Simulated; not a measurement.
SiO2:

```xyz
9
Lattice="4.9150 0.0000 0.0000 -2.4575 4.2565 0.0000 0.0000 0.0000 5.4313" Properties=species:S:1:pos:R:3 pbc="T T T"
Si    2.3047    0.0000    1.8104
Si   -1.1523    1.9959    3.6209
Si    1.3051    2.2606    0.0000
O     2.7648    2.4969    4.7892
O     3.2374    0.6137    2.9788
O     1.3702    1.1459    1.1683
O    -1.0873    3.1105    2.4525
O     0.7800    3.6428    0.6421
O     0.3073    1.7596    4.2630
```

The cell comes from a database or a generator and needn't be the stable form of this composition.

| Quantity | Value |
| --- | --- |
| Program | unnamed code |
| Task | relaxation of cell and atoms |
| Functional | PBE |
| Dispersion | D4 |
| Potentials or basis | built-in PAW |
| Cutoff | 420 eV (not typed: the program's choice for these potentials) |
| k mesh | 5 × 5 × 4 |
| Occupations | fermi-dirac, width 0.05 eV |
| Spin | no spin polarisation |

At the start: volume 12.63 Å³/atom.

Where does the relaxation end?

It ends after 6 steps and the volume is 12.60 Å³/atom (-0.2 %); space group P3_121 (No. 152, to 0.05 Å).

The path:
```tsv
step	energy change (eV)	largest force (eV/Å)	volume (Å³)
1	0.0000	0.2908	113.63
2	-0.0129	0.1942	114.44
3	-0.0184	0.0595	115.35
4	-0.0292	0.0346	113.73
5	-0.0304	0.0094	113.44
6	-0.0297	0.0095	113.44
```

Final structure:
```
Si O
1.0
     4.91506    0.00000    0.00000
    -2.45753    4.25657    0.00000
     0.00000    0.00000    5.42212
Si O
3 6
Direct
  0.46581 0.00000 0.33333
  0.00000 0.46581 0.66667
  0.53419 0.53419 0.00000
  0.86390 0.58982 0.88680
  0.72593 0.13610 0.55347
  0.41018 0.27407 0.22013
  0.13610 0.72593 0.44653
  0.58982 0.86390 0.11320
  0.27407 0.41018 0.77987
```

Caveat: the plane-wave basis is chosen anew once the cell has moved, so the energies of steps on either side of that aren't comparable; the pressure holds a Pulay correction of +0.6 GPa for the finite cutoff.

The PBE+D4 cell relaxation behind this (9 atoms in its input) took 61 s of wall time on 4 threads of Intel Xeon at 2.5 GHz (Skylake/Cascade Lake), with a peak memory of 0.45 GiB. Command: `dft run input.yaml --threads 4 --pin off --max-ram 11264MiB --backend cpu --events-out ev --progress --plain --runs-dir out`. The host was shared with other jobs. The program was a development build.
